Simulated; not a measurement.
**LuCuS2 (P3m1): exact exchange against the cheap answer (a further series)**

One table from this session's results is given with a row withheld; the runs are named, their logs left out.

Computed with an electronic-structure code (DFT at several levels, plane waves, PAW, unless a step's input says otherwise).

2 further runs of the same task are left out: 2 set aside as unsound or not needed.

**The system as given**

The structure is trigonal, space group P3m1 (No. 156). Conventional cell: a = 3.835 Å, b = 3.835 Å, c = 6.050 Å, α = 90.00°, β = 90.00°, γ = 120.00°. Cu (site symmetry 3m) is surrounded by 4 S at 2.28 to 2.34 Å. Lu (site symmetry 3m) has 6 S at 2.62 to 2.74 Å as nearest neighbours. S (site symmetry 3m) has 1 Cu at 2.28 Å and 3 Lu at 2.62 Å as nearest neighbours. S (site symmetry 3m) has 3 Cu at 2.34 Å and 3 Lu at 2.74 Å as nearest neighbours.

Coordinates:

```xyz
4
Lattice="3.8349 0.0000 0.0000 -1.9175 3.3211 0.0000 0.0000 0.0000 6.0501" Properties=species:S:1:pos:R:3 pbc="T T T"
Cu    1.9175    1.1070    2.3897
Lu    0.0000    2.2141    0.0232
S     1.9175    1.1070    4.6716
S     0.0000    0.0000    1.6457
```

At PBE, an earlier run found 1.90 GPa for this cell of 19.264 Å³/atom (8×8×4 mesh), mesh gap 1.33 eV.

The cell stays fixed from here on.

Levels to run, all on a 4×4×2 mesh: HSE06 form (screening 0.15 Å⁻¹); HSE06 form (fraction 0.2); PBE0 form (fraction 0.35); HSE06 form (screening 0.6 Å⁻¹). Hardware: 4 threads of Intel Xeon 6975P-C (Granite Rapids), shared host.

An earlier series ran PBE on this mesh: volume 19.264 Å³/atom, pressure 2.05 GPa, gap on the mesh 1.33 eV.

The first run:

Input file input.yaml:

```yaml
crystal:
  lattice:
    - [3.8349147918, -1.0e-10, 0.0]
    - [-1.9174573958, 3.3211336311, 0.0]
    - [0.0, 0.0, 6.0501177622]
  atoms:
    - { symbol: Cu, position: [0.6666666667, 0.3333333333, 0.3949888466] }
    - { symbol: Lu, position: [0.3333333333, 0.6666666667, 0.003837507] }
    - { symbol: S, position: [0.6666666667, 0.3333333333, 0.7721563119] }
    - { symbol: S, position: [0.0, 0.0, 0.2720173345] }
basis:
  ecutwfc: 420
  ecutrho_ratio: 4
kpoints:
  mp_grid: { grid: [4, 4, 2] }
hamiltonian:
  xc: { preset: hse06, exx: { coeff: 0.25, omega: 0.15 } }
scf:
  occupations: { method: gaussian, width: 0.05 }
  n_extra_bands: 13
output:
  forces: true
  stress: true
  eigenvalues: true
  populations: true
  hubbard: { sites: [{ species: Lu, l: f }] }
  dos: { projected: true, de: 0.02 }
```

The run is started by

```bash
$ dft run input.yaml --threads 4 --pin off --max-ram 6144MiB --backend cpu --events-out ev --progress --plain --runs-dir out
```

Steps of the session up to this table: HSE06 form (screening 0.15 Å⁻¹); HSE06 form (fraction 0.2); PBE0 form (fraction 0.35); HSE06 form (screening 0.6 Å⁻¹).

One of the session's tables, all rows but one given; the rest of the session is left out.

```
                          level  gap on the mesh (eV)  pressure (GPa)
           PBE (earlier series)                  1.33             2.0
HSE06 form (screening 0.15 Å⁻¹)                  2.55             2.3
      HSE06 form (fraction 0.2)                  2.17             2.3
      PBE0 form (fraction 0.35)                     ?               ?
 HSE06 form (screening 0.6 Å⁻¹)                  1.82             2.7
```

Estimate the missing values for PBE0 form (fraction 0.35).

**Answer.** gap on the mesh (eV): 3.84; pressure (GPa): 2.4. In the column «gap on the mesh (eV)» it is the highest.

Changes count from PBE. Times are on 4 threads of Intel Xeon 6975P-C (Granite Rapids), shared host; the hybrid runs also made densities of states.

Against 1.33 eV at PBE, the runs with exact exchange give 1.82 (HSE06 form (screening 0.6 Å⁻¹)) to 3.84 eV (PBE0 form (fraction 0.35)). The pressure spans 2.0 to 2.7 GPa, negative where a level wants a smaller cell on this coarse mesh, whose own error is in all of them. The median run with exact exchange took 15 times the CPU time of the cheap one. Gaps are over this coarse mesh alone, and total energies of different levels can't be compared. The program warned that the SCF threshold is loose for the stress of this hybrid run. Spin–orbit coupling is left out, though the cell holds Lu; it splits the 4f levels.

Limits of these values: Warnings in the runs' records: stress exchange threshold loose, stress scf threshold loose.

Timing: 6 timed runs behind this (inputs of 4 atoms) took 0.68 to 9.7 s of wall time each (median 9.1 s), on 4 threads of Intel Xeon 6975P-C (Granite Rapids). Of these: PBE single point, 0.68 s; PBE fixed-volume relaxation, 7.3 s. Each time covers all that its run computed. The machines were shared, and the program was a development build.
